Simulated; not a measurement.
BaPb2C2O6F2: which input changes reach the field gradients?

Cell: a Materials Project structure (computed, not necessarily an observed phase).

```cif
data_BaPb2C2O6F2
_symmetry_space_group_name_H-M 'R-3m:H'
_symmetry_Int_Tables_number 166
_cell_length_a 5.2488
_cell_length_b 5.2488
_cell_length_c 24.0514
_cell_angle_alpha 90.000
_cell_angle_beta 90.000
_cell_angle_gamma 120.000
loop_
_atom_site_label
_atom_site_type_symbol
_atom_site_symmetry_multiplicity
_atom_site_Wyckoff_symbol
_atom_site_fract_x
_atom_site_fract_y
_atom_site_fract_z
Ba Ba 3 a 0.0000 0.0000 0.0000
Pb Pb 6 c 0.0000 0.0000 0.2166
C C 6 c 0.0000 0.0000 0.4298
O O 18 h 0.8571 0.1429 0.4306
F F 6 c 0.0000 0.0000 0.3098
```

One atom of each set is listed; the run and its k-mesh use a cell of 13 atoms with edges of 8.57, 8.57, 8.57 Å.

Reference run. The numbers come from a DFT calculation (PBE, plane waves and PAW, scalar-relativistic, 420 eV cutoff, Γ-centred 5×5×5 k-points, Fermi–Dirac smearing 0.02 eV).

It gives V_zz (10²¹ V/m²) Pb -16.55 (η 0.00), O 10.70 (η 0.67), F 5.95 (η 0.00), among others. Each of these runs changes the input as listed (caps on SCF iterations aside):

A. kpoints.mp_grid.grid: [5, 5, 5] → [4, 4, 4]; scf.occupations.width: 0.02 → not typed; scf.occupations.method: fermi_dirac → tetrahedron_uncorrected
B. basis.ecutwfc: not typed → 58.8 Ry

(1) How does each run end, and how far do the gradients move?

## Answers

(1) 

```json
{"run": "A", "Pb V_zz (η)": "-16.57 (0.00)", "O V_zz (η)": "10.70 (0.67)", "F V_zz (η)": "5.95 (0.00)", "largest change of a gradient tensor, all atoms": "0.02", "note": "converged; mesh coarser than the reference's"}
{"run": "B", "Pb V_zz (η)": "-16.55 (0.00)", "O V_zz (η)": "10.72 (0.67)", "F V_zz (η)": "5.97 (0.00)", "largest change of a gradient tensor, all atoms": "0.02", "note": "converged"}
```

Several of them move the gradients by like amounts.

On the reference run: Spin–orbit coupling is left out, which by the program's warning shifts gradients at and beside heavy atoms such as Pb by some per cent, and by up to a factor of two.

Timing: 3 timed runs behind this (inputs of 13 atoms) took 16 to 61 s of wall time each, on one thread of Arm Neoverse V1. Launch command: `dft run input.yaml --threads 1 --pin off --max-ram 2560MiB --backend cpu --events-out ev --progress --plain --runs-dir out`. The hosts were shared, and the program was a development build.
